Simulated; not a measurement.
# Mg$_{2}$FeH$_{6}$: computed properties

Level of theory: DFT PBE, scalar-relativistic, plane waves, PAW.

Settings: cutoff 420 eV, Γ-centred mesh 8×8×8 on the computed 9-atom cell, Gaussian smearing of 0.02 eV; no spin polarisation.

The structure is relaxed at this level of theory with its symmetry kept. Whether it is the stable form of this composition wasn't checked.

```cif
data_structure
_symmetry_space_group_name_H-M 'Fm-3m'
_symmetry_Int_Tables_number 225
_cell_length_a 6.4041
_cell_length_b 6.4041
_cell_length_c 6.4041
_cell_angle_alpha 90.000
_cell_angle_beta 90.000
_cell_angle_gamma 90.000
_cell_volume 262.65
loop_
_atom_site_label
_atom_site_type_symbol
_atom_site_symmetry_multiplicity
_atom_site_Wyckoff_symbol
_atom_site_fract_x
_atom_site_fract_y
_atom_site_fract_z
_atom_site_occupancy
Mg1 Mg 8 c 0.25000 0.75000 0.75000 1
Fe1 Fe 4 a 0.00000 0.00000 0.00000 1
H1 H 24 e 0.24347 0.00000 0.00000 1
```

| Quantity | Value |
| --- | --- |
| Space group | Fm-3m (No. 225) |
| Volume per atom | 7.30 Å³ |
| Formation energy from the elements' standard states (uncorrected) | -0.295 eV/atom |
| Kohn–Sham band gap | 1.88 eV |
| Löwdin character of the top 1 eV of the valence band | Fe 3d 89 %, unprojected 4 % |
| Löwdin character of the lowest 1 eV of the conduction band | Fe 3d 47 %, H 1s 35 %, unprojected 11 % (semilocal functionals without a Hubbard U place empty 3d levels too low) |
| Bader charges (e) | Mg (2 in the cell) 1.66, Fe (1 in the cell) -0.04, H (6 in the cell) -0.55 |

A ferromagnetic start lost its moments in a first run, so spin was left out; other magnetic orders weren't tried.

Cost: 1 run of about 1.2 core-minutes, on Arm Neoverse V2 (shared hosts).